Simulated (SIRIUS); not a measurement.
TaCuN2:

```
Ta Cu N
1.0
     1.56800    0.90529    5.81267
    -1.56800    0.90529    5.81267
     0.00000   -1.81057    5.81267
Ta Cu N
1 1 2
Direct
  0.50000 0.50000 0.50000
  0.00000 0.00000 0.00000
  0.88100 0.88100 0.88100
  0.11900 0.11900 0.11900
```

```yaml
Program: SIRIUS 7.12.0
Task: single point
Functional: PBEsol
Potentials_or_basis: PseudoDojo 0.4.1 PBEsol standard (scalar relativistic)
Cutoff: 1254 eV
Density_cutoff: 5016 eV
k_mesh: 10 × 10 × 10
Occupations: fermi-dirac, width 0.05 eV
Spin: no spin polarisation
```

On this cell: pressure 16.6 GPa; largest force 6.323 eV/Å; band gap on the k mesh 0.95 eV.

The same run follows on a disturbed copy (atoms moved at random, drawn with an rms of 0.05 Å):

```
Ta Cu N
1.0
     1.56800    0.90529    5.81267
    -1.56800    0.90529    5.81267
     0.00000   -1.81057    5.81267
Ta Cu N
1 1 2
Direct
  0.48658 0.52746 0.48767
  0.99817 0.00461 0.00294
  0.88661 0.88414 0.87167
  0.13081 0.10698 0.12200
```

Problem. What does the disturbed cell give?

Solution. The energy moves by +51.7 meV/atom; pressure 19.2 GPa; largest force 6.955 eV/Å; band gap on the k mesh 1.14 eV.

Forces on the atoms (eV/Å):
```
Ta   1.393 -0.451  0.244
Cu   0.118  0.015 -0.115
N   -0.158 -0.379  6.644
N   -1.353  0.815 -6.773
```

Stress tensor (GPa, compression positive):
```
29.06 -1.83  3.08
-1.83 25.44 -3.10
 3.08 -3.10  3.18
```

Caveats: spin-orbit coupling is left out, which moves the levels of the heavy elements; so large a pressure means that the cell lies far from this level's equilibrium, or that cutoff or potentials fall short (some runs); forces of over 1 eV/Å show positions far from the minimum, so gaps and moduli don't describe the material at rest (some runs).

A k mesh can miss the band edges.

Cost: of two timed runs behind this (PBEsol single point; inputs of 4 atoms), the shorter took 13 min of wall time and the longer 35 min, on 1 to 4 threads of Intel Xeon 6975P-C (Granite Rapids) or Intel Xeon Platinum 8259CL (Skylake/Cascade Lake). The hosts were shared with other jobs.
